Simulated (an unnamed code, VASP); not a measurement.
## One calculation of AlN, two programs

INCAR

```
PREC = Accurate ; ENCUT = 600
EDIFF = 1E-6 ; ISMEAR = 0
SIGMA = 0.02 ; LREAL = F
LASPH = T ; NELM = 100
ALGO = Normal ; ISIF = 3
LWAVE = F ; LCHARG = F
GGA = PE ; IVDW = 12
IBRION = 2 ; NSW = 100
EDIFFG = -0.002
```

File KPOINTS:

```
regular mesh
0
Gamma
  10 10 10
```

POSCAR

```
AlN
1.0
    0.0000000000      2.0345180000      2.0345180000
    2.0345180000      0.0000000000      2.0345180000
    2.0345180000      2.0345180000      0.0000000000
Al N
1 1
Direct
    0.5000000000      0.5000000000      0.5000000000
    0.0000000000      0.0000000000      0.0000000000
```

Input for the unnamed code:

```yaml
crystal:
  lattice:
    - [0.0, 2.034518, 2.034518]
    - [2.034518, 0.0, 2.034518]
    - [2.034518, 2.034518, 0.0]
  atoms:
    - { symbol: Al, position: [0.5, 0.5, 0.5] }
    - { symbol: "N", position: [0.0, 0.0, 0.0] }
basis:
  ecutwfc: 420
kpoints:
  mp_grid: { grid: [10, 10, 10] }
hamiltonian:
  xc: pbe
  dispersion: d3bj
scf:
  occupations: { method: gaussian, width: 0.02 }
output:
  forces: true
  stress: true
  eigenvalues: true
relax:
  adjacent_minimum: "off"
  f_tol: 0.002
  max_steps: 80
  cell: { stress_tol: 0.02 }
```

Measurements of this composition are mostly on another form, of space group No. 186.

Alike in both runs: task relaxation of cell and atoms; functional PBE; dispersion D3(BJ); k mesh 10 × 10 × 10; occupations gaussian, width 0.02 eV; no spin polarisation.

```csv
,VASP,unnamed code
version,VASP 6.6.1,unnamed code
potentials or method,"VASP PAW PBE potentials, release 64 (Al, N)","scalar-relativistic, plane waves, PAW"
plane-wave cutoff (eV),600,420
valence electrons in the cell,8,8
```

|  | VASP | unnamed code | unnamed code less VASP |
| --- | --- | --- | --- |
| gap on the k mesh at the Fermi level, each at its own relaxed structure (eV) | 4.68 | 4.69 | +0.007 |
| relaxed volume (Å³/atom) | 8.20 | 8.21 | +0.014 |
| relaxed cell length with the largest relative difference (Å) | 2.852 | 2.853 | +0.0016 |
| energy change over the relaxation (meV/atom) | -5 | -4 | +0.6 |

A k mesh can miss the band edges. A hybrid or GW would open this gap; PBE tends to underestimate it.

Time and hardware:

|  | unnamed code | VASP |
| --- | --- | --- |
| wall time | 1.9 s | not given |
| run on | 2 threads | 1 core |
| processor | Intel Xeon Platinum 8488C (Sapphire Rapids) | Intel Xeon Platinum 8488C (Sapphire Rapids) |
| launch command | `dft run input.yaml --threads 2 --pin off --max-ram 5120MiB --backend cpu --events-out ev --progress --plain --runs-dir out` | `mpirun -np 1 vasp_std > vasp.out` |

Each run was timed once on a host shared with other jobs, which can slow it. The unnamed code's time covers its whole relaxation, of 7 steps. The unnamed code was a development build.
